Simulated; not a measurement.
## Relaxation of AlP

The calculation used DFT PBE, scalar-relativistic, plane waves, PAW. Settings: 420 eV cutoff, 9×9×4 k-mesh, Gaussian smearing of 0.02 eV, no spin polarisation.

What was changed: uniaxial strain along a, with b, c and atoms relaxed: +1.5 %.

Command:

```bash
dft run input.yaml --threads 1 --pin off --max-ram 2560MiB --backend cpu --events-out ev --progress --plain --runs-dir out
```

Input:

```yaml
crystal:
  lattice:
    - [3.9459901402, 0.0, 0.0]
    - [-1.9729950701, 3.3541997297, 0.0]
    - [0.0, 0.0, 6.3567971629]
  atoms:
    - { symbol: Al, position: [0.3333333333, 0.6666666667, 4.36917e-05] }
    - { symbol: Al, position: [0.6666666667, 0.3333333333, 0.5000436917] }
    - { symbol: P, position: [0.3333333333, 0.6666666667, 0.3749563083] }
    - { symbol: P, position: [0.6666666667, 0.3333333333, 0.8749563083] }
basis:
  ecutwfc: 420
kpoints:
  mp_grid: { grid: [9, 9, 4] }
hamiltonian:
  xc: pbe
scf:
  occupations: { method: gaussian, width: 0.02 }
output:
  forces: true
  stress: true
  eigenvalues: true
relax:
  adjacent_minimum: "off"
  f_tol: 0.008
  max_steps: 40
  cell: { stress_tol: 0.015, fix: [a, angles] }
```

F is the free energy. Steps run on the plane waves of an earlier cell, but the last one, and at times one on the way, on a freshly chosen basis, so a repeated geometry can differ a little in energy. The held parts of the cell keep their stress, so P needn't end at zero.

Steps:

| step | F − F(1) (eV) | largest force component (eV/Å) | V (Å³/atom) | P (GPa) |
| --- | --- | --- | --- | --- |
| 1 | 0.0000 | 0.136 | 21.034 | -0.55 |
| 2 | -0.0024 | 0.049 | 21.032 | -0.57 |
| 3 | -0.0028 | 0.001 | 21.039 | -0.60 |
| 4 | -0.0028 | 0.001 | 21.039 | -0.60 |

Relaxed structure:

```yaml
crystal:
  lattice:
    - [3.94599, 0.00126, 0.00000]
    - [-1.97193, 3.34994, 0.00000]
    - [0.00000, 0.00000, 6.36505]
  atoms:
    - { symbol: Al, position: [0.33375, 0.66744, 0.99949] }
    - { symbol: Al, position: [0.66625, 0.33256, 0.49949] }
    - { symbol: P, position: [0.33060, 0.66148, 0.37551] }
    - { symbol: P, position: [0.66940, 0.33852, 0.87551] }
```

Symmetry: Cmc2_1, No. 36, orthorhombic system. The conventional cell has a = 3.946 Å, b = 6.701 Å, c = 6.365 Å, α = 90.00°, β = 90.00°, γ = 90.00°. Al (site symmetry m) is surrounded by 4 P at 2.38 to 2.39 Å. Around P (site symmetry m) lie 4 Al at 2.38 to 2.39 Å.

The run converged. It took 64 s on 1 thread of Arm Neoverse V1, on a shared host, peak memory 0.45 GiB.